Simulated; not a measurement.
Crystal: MnBr2.

```
Br Mn
1.0
     3.82000    0.00000    0.00000
    -1.91000    3.30822    0.00000
     0.00000    0.00000    6.19000
Br Mn
2 1
Direct
  0.66667 0.33333 0.75000
  0.33333 0.66667 0.25000
  0.00000 0.00000 0.00000
```

Base run:

| Property | Result |
| --- | --- |
| Program | unnamed code |
| Functional | PBEsol |
| Potentials or basis | all-electron LAPW, scalar-relativistic |
| Cutoff | 216 eV |
| Density cutoff | 863 eV |
| Basis error allowed | 0.002 eV/atom |
| k mesh | 8 × 8 × 5 |
| Occupations | fermi-dirac, width 0.05 eV |
| Spin | collinear spin, ferromagnetic start |
| Starting moments | [0.0, 0.0, 4.0] μB |
| Hubbard terms | Mn d U = 2 eV |

Its results: band gap on the k mesh 2.40 eV, indirect (least direct gap 2.50 eV); pressure -0.5 GPa; net moment 5.00 μB per cell; site moments Br +0.09; Mn +4.63 μB; largest force 0.285 eV/Å.

Q: The run is repeated on the same cell with these changes: hubbard terms from Mn d U = 2 eV to Mn d U = 6 eV. What comes out?

A: Band gap on the k mesh 3.29 eV, indirect (least direct gap 3.43 eV); pressure 1.2 GPa; net moment 5.00 μB per cell; site moments Br +0.04; Mn +4.74 μB; largest force 0.067 eV/Å.

Caveats: the magnetic state may not be the lowest; U is the effective U less J, on atomic orbitals that reach past the spheres; an odd mesh through Γ misses points on the zone boundary, where band edges often lie; the cell's inner coordinates are idealised or old, which leaves forces on the atoms; this functional lacks dispersion, which binds the layers, so the pressure and a relaxed spacing across them are unreliable.

Not every run made on this cell is shown here.

Run times: of two timed runs behind this (inputs of 3 atoms), the shorter took 15 s of wall time and the longer 17 s, on 4 threads of Arm Neoverse V1. Launch command: `dft run input.yaml --threads 4 --pin off --max-ram 12288MiB --backend cpu --events-out ev --progress --plain --runs-dir out`. The hosts were shared with other jobs. The program was a development build.
